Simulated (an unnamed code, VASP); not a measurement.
One calculation of HgS, two programs

```
Hg S
1.0
     0.00000    2.92585    2.92585
     2.92585    0.00000    2.92585
     2.92585    2.92585    0.00000
Hg S
1 1
Cartesian
  0.0000 0.0000 0.0000
  4.3888 4.3888 4.3888
```

Measurements of this composition are mostly on another form, of space group No. 152.

Alike in both runs: task relaxation of cell and atoms; functional PBE; dispersion D4; k mesh 8 × 8 × 8; occupations fermi-dirac, width 0.05 eV; no spin polarisation.

|  | VASP | unnamed code |
| --- | --- | --- |
| version | VASP 6.6.1 | unnamed code |
| potentials or method | VASP PAW PBE potentials, release 64 (Hg, S) | unnamed-code PAW |
| plane-wave cutoff (eV) | 600 | 420 |
| valence electrons in the cell | 18 | 26 |

VASP gave:

```
relaxed volume (Å³/atom)                                     : 26.01
relaxed cell length with the largest relative difference (Å) : 4.190
energy change over the relaxation (meV/atom)                 : -7
```

**Question.** What did the unnamed code give for the same quantities?

**Answer.** Relaxed volume (Å³/atom): 25.87; relaxed cell length with the largest relative difference (Å): 4.183; energy change over the relaxation (meV/atom): -5.

The two sets of potentials don't hold the same shells in valence.

Caveats: pairwise dispersion overbinds metals, which lowers pressure and volume (VASP); the plane-wave basis is chosen anew once the cell has moved, so the energies of steps on either side of that aren't comparable (unnamed code). The runs have no spin-orbit coupling, so splittings on Hg are missing. Zero-point motion and thermal expansion aren't in these numbers.

Cost of the runs:

- unnamed code: 7.3 s of wall time on 2 threads of an Intel Xeon at 2.5 GHz (Skylake/Cascade Lake), started by `dft run input.yaml --threads 2 --pin off --max-ram 5632MiB --backend cpu --events-out ev --progress --plain --runs-dir out`.

Each run was timed once on a host shared with other jobs, which can slow it. The unnamed code's time covers its whole relaxation, of 3 steps. The unnamed code was a development build. These times show the scale of the cost.
